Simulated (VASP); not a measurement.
A run of VASP 6.6.1 is set up as follows.

File INCAR:

```
PREC = Accurate
ENCUT = 600
EDIFF = 1E-6
ISMEAR = 0
SIGMA = 0.03
LREAL = F
LASPH = T
NELM = 80
ALGO = Normal
ISIF = 3
LWAVE = F
LCHARG = F
GGA = PS
IBRION = 2
NSW = 90
EDIFFG = -0.01
KPAR = 4
```

File KPOINTS:

```
regular mesh
0
Gamma
  6 6 6
```

POSCAR

```
Ga2S3
1.0
    5.5535000000     -3.1975000000      0.0000000000
    5.5535000000      3.1975000000      0.0000000000
   -3.6339226554      0.0000000000      6.0074160114
Ga S
4 6
Direct
    0.6397900000      0.4444700000      0.1251200000
    0.4444700000      0.6397900000      0.6251200000
    0.2682000000      0.1323200000      0.1155900000
    0.1323200000      0.2682000000      0.6155900000
    0.9089000000      0.0811000000      0.9838000000
    0.0811000000      0.9089000000      0.4838000000
    0.4303000000      0.2453000000      0.4999000000
    0.2453000000      0.4303000000      0.9999000000
    0.5901000000      0.7581000000      0.0084000000
    0.7581000000      0.5901000000      0.5084000000
```

Potentials or basis: VASP PAW PBE potentials, release 64 (Ga_d, S).

The run is started by

```bash
$ cat potpaw_PBE.64/Ga_d/POTCAR potpaw_PBE.64/S/POTCAR > POTCAR
$ mpirun -np 4 vasp_std > vasp.out
```

(1) Estimate the space group after relaxing (to 0.05 Å).

(2) Predict the relaxed volume.

(3) What does it give for the relaxed cell?

Results:

(1) Cc (No. 9).

(2) 21.27 Å³/atom.

(3) a = 6.407 Å, b = 6.407 Å, c = 7.001 Å, α = 116.55°, β = 116.55°, γ = 59.76°.

Caveat: the PAW data sets were made with another functional, which shifts forces and pressure a little.

Time and hardware: the PBEsol cell relaxation behind this (10 atoms in its input) took 32 min of wall time on 4 MPI ranks of Intel Xeon 6975P-C (Granite Rapids). The host was shared with other jobs, which can slow a run.
